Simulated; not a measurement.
## Two states of CrCdF6

```
Cd Cr F
1.0
     2.53780    1.46520    4.63289
    -2.53780    1.46520    4.63289
     0.00000   -2.93040    4.63289
Cd Cr F
1 1 6
Direct
  0.50000 0.50000 0.50000
  0.00000 0.00000 0.00000
  0.22000 0.63000 0.92500
  0.92500 0.22000 0.63000
  0.63000 0.92500 0.22000
  0.78000 0.37000 0.07500
  0.07500 0.78000 0.37000
  0.37000 0.07500 0.78000
```

Level: r2SCAN, with U_eff = 2.87 eV on Cr d (all-electron-ortho-atomic projectors); 500 eV; 4×4×4 Γ-centred mesh; fermi-dirac occupations (width 0.1 eV); the program, fixed geometry.

State A: Cr2 up (collinear spin). State B: no moments (no spin polarisation).

Compare the two self-consistent states.

State A is lower by 271.4 meV an atom at zero smearing; in free energy at this smearing B lies +270.3 meV an atom from A.

```csv
state,free energy (meV/atom),largest moment in a small sphere (μB),net moment (μB/cell),gap on mesh (eV),pressure (GPa),largest force (eV/Å)
A,0.0,1.67,2.00,1.62,2.4,0.14
B,270.3,0.00,0.00,0.79,1.8,0.53
```

Origin: a database entry at a rescaled volume. Caveats: the state breaks the symmetry of the cell.

Run times: of two timed runs behind this (inputs of 8 atoms), the shorter took 75 s of wall time and the longer 87 s, on one thread (processor not recorded). The program was a development build.
